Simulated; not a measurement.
**TiSi under changes of volume**

One of the cells (14.684 Å³/atom); the others are scaled copies at fixed shape and fractional positions:

```xyz
2
Lattice="3.7989 0.0000 0.0000 0.0000 1.8067 2.1395 0.0000 -1.8067 2.1395" Properties=species:S:1:pos:R:3 pbc="T T T"
Ti    0.0000    0.0000    0.1919
Si    1.8995    0.0000    2.3819
```

The cell comes from a database or a generator and needn't be the stable form of this composition.

- Program: an electronic-structure code
- Functional: PBEsol
- Potentials or basis: built-in PAW
- Cutoff: 420 eV (not typed: the program's choice for these potentials)
- k mesh: 7 × 10 × 10
- Occupations: fermi-dirac, width 0.05 eV
- Spin: no spin polarisation

```tsv
volume (Å³/atom)	energy over the lowest point (meV/atom)	pressure (GPa)	largest force (eV/Å)
13.803	5.31	4.6	0.060
14.097	0.00	1.3	0.054
14.391	0.49	-1.7	0.048
14.684	?	?	?
14.978	16.76	-6.9	0.036
15.272	31.55	-9.1	0.029
15.566	50.19	-11.1	0.024
```

Question: What does the run at 14.684 Å³/atom give?

Answer: Energy over the lowest point 6.25 meV/atom; pressure -4.5 GPa; largest force 0.042 eV/Å.

Worked out: A Birch-Murnaghan fit of order 3 (a polynomial in V^(-2/3)) to the other rows has its minimum at 14.22 Å³/atom with B0 = V·E''(V) = 147 GPa and B' = 4.0 at fixed shape and positions, which overstates the stiffness. It gives 6.25 meV/atom at 14.684 Å³/atom, against the run's 6.25, and -dE/dV = -4.5 GPa, against -4.5.

Energies are extrapolated to zero smearing.

Caveats: the PAW data sets come from PBE, with cores solved anew for the run's functional, which leaves a small shift of forces and pressure.

Cost: 7 timed runs behind this (PBEsol single point; inputs of 2 atoms) took 5.3 to 7.7 s of wall time each (median 6 s), on 2 threads of Intel Xeon at 2.5 GHz (Skylake/Cascade Lake). Launch command: `dft run input.yaml --threads 2 --pin off --max-ram 5632MiB --backend cpu --events-out ev --progress --plain --runs-dir out`. The hosts were shared, and the program was a development build.
